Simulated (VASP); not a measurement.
TePd under changes of volume

One of the cells (21.736 Å³/atom); the others are scaled copies at fixed shape and fractional positions:

```
CELL_PARAMETERS angstrom
4.18205 0.00000 0.00000
-2.09103 3.62176 0.00000
0.00000 0.00000 5.74026
ATOMIC_POSITIONS crystal
Te 0.66667 0.33333 0.75000
Te 0.33333 0.66667 0.25000
Pd 0.00000 0.00000 0.50000
Pd 0.00000 0.00000 0.00000
```

```yaml
Program: VASP 6.6.1
Functional: r2SCAN
Potentials_or_basis: VASP PAW PBE potentials, release 64 (Te, Pd)
Cutoff: 520 eV
k_mesh: 6 × 6 × 4
Occupations: fermi-dirac, width 0.05 eV
Spin: no spin polarisation
```

```tsv
volume (Å³/atom)	energy over the lowest point (meV/atom)	pressure (GPa)
20.867	12.16	4.7
21.301	2.87	2.2
21.736	0.00	0.0
22.171	?	?
22.606	10.53	-3.7
```

Q: What does the run at 22.171 Å³/atom give?

A: Energy over the lowest point 2.78 meV/atom; pressure -2.0 GPa.

Worked out: A Birch-Murnaghan fit of order 2 (a polynomial in V^(-2/3)) to the other rows has its minimum at 21.74 Å³/atom with B0 = V·E''(V) = 104 GPa at fixed shape and positions, which overstates the stiffness. It gives 2.68 meV/atom at 22.171 Å³/atom, against the run's 2.78, and -dE/dV = -2.0 GPa, against -2.0.

Energies are extrapolated to zero smearing.

Caveats: the PAW data sets were made with another functional, which shifts forces and pressure a little.

Time and hardware: 5 timed runs behind this (r2SCAN equation of state; inputs of 4 atoms) needed 49 to 60 s of wall time each (median 53 s), on 2 MPI ranks of Intel Xeon 6975P-C (Granite Rapids). Launch command: `mpirun -np 2 vasp_std > vasp.out`. The hosts were shared with other jobs, which can slow a run.
